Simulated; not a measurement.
**ZrO2 (Pca2_1): zone-centre phonons and dielectric response**

Perturbation theory with PBEsol on the PBEsol cell, ground state and force constants on a 4×4×4 mesh. Spin-unpolarised throughout; all numbers are computed.

It is orthorhombic, Pca2_1 (No. 29); a = 5.257 Å, b = 5.050 Å, c = 5.070 Å in the conventional setting, 11.22 Å³ an atom. Around Zr lie 7 O at 2.03–2.25 Å; around O lie 3 Zr at 2.03–2.15 Å; around O lie 4 Zr at 2.13–2.25 Å.

```xyz
12
Lattice="5.2567 0.0000 0.0000 0.0000 5.0501 0.0000 0.0000 0.0000 5.0705" Properties=species:S:1:pos:R:3 pbc="T T T"
Zr    5.0919    3.7006    3.8165
Zr    0.1648    1.3495    1.2812
Zr    2.4635    1.3495    3.8165
Zr    2.7932    3.7006    1.2812
O     3.3267    4.6964    4.5195
O     1.9300    0.3537    1.9842
O     0.6983    0.3537    4.5195
O     4.5584    4.6964    1.9842
O     4.0369    2.3322   -0.0001
O     1.2198    2.7179    2.5352
O     1.4086    2.7179   -0.0001
O     3.8482    2.3322    2.5352
```

Optical modes without the longitudinal term:

| ω (cm⁻¹) | degeneracy | IR intensity, summed over the level ((D/Å)²/amu) |
| --- | --- | --- |
| 124 | 1 | 7.77 |
| 166 | 1 | 0.00 |
| 166 | 1 | 0.08 |
| 183 | 1 | 0.00 |
| 183 | 1 | 4.10 |
| 184 | 1 | 7.28 |
| 192 | 1 | 0.00 |
| 230 | 1 | 33.81 |
| 252 | 1 | 26.80 |
| 292 | 1 | 0.49 |
| 293 | 1 | 3.62 |
| 300 | 1 | 0.00 |
| 304 | 1 | 7.10 |
| 322 | 1 | 52.81 |
| 330 | 1 | 9.13 |
| 338 | 1 | 28.76 |
| 352 | 1 | 0.42 |
| 371 | 1 | 4.47 |
| 387 | 1 | 49.90 |
| 388 | 1 | 0.00 |
| 389 | 1 | 56.14 |
| 443 | 1 | 37.24 |
| 457 | 1 | 3.87 |
| 461 | 1 | 0.00 |
| 498 | 1 | 12.41 |
| 530 | 1 | 0.10 |
| 554 | 1 | 0.00 |
| 560 | 1 | 1.87 |
| 604 | 1 | 3.88 |
| 624 | 1 | 0.00 |
| 655 | 1 | 0.00 |
| 667 | 1 | 0.78 |
| 711 | 1 | 9.84 |

The zone-centre optical frequencies run from 124 to 711 cm⁻¹, none imaginary (the rest of the zone wasn't tested). With the long-range field the highest mode reaches 779 cm⁻¹. Of the real levels 24 are infrared active, the strongest at 389 cm⁻¹.

The clamped-ion dielectric constant comes out as 5.42, 5.73 and 5.43 along x, y and z. With the ions relaxed, ε⁰ is 22.6, 28.8 and 27.2 along x, y and z. Born charges, averaged over directions: Zr +5.40, O -2.75 to -2.65 e.

For comparison, on the r2SCAN cell the mean ε∞ is 5.04 with r2SCAN (ground state on 4×4×4; least gap 4.40 eV), 5.46 with PBE (ground state on 4×4×4; least gap 3.89 eV).

Time and hardware: 8 timed runs behind this needed 33 s to 3.6 min of wall time each (median 75 s), on 4 threads of Arm Neoverse V1. Of these: PBE band structure (12 atoms), 33 s; r2SCAN single point (12 atoms), 39 s; PBE relaxation (12 atoms), 51 s; PBEsol relaxation (12 atoms), 60 s; r2SCAN relaxation (12 atoms), 90 s; PBEsol phonon run, 3.5 min. Launch command: `dft run input.yaml --threads 4 --pin off --max-ram 7372MiB --backend cpu --events-out ev --progress --plain --runs-dir out`. The times give a sense of scale, and aren't a controlled comparison. The hosts were shared, so the times are rough. The program was a development build.
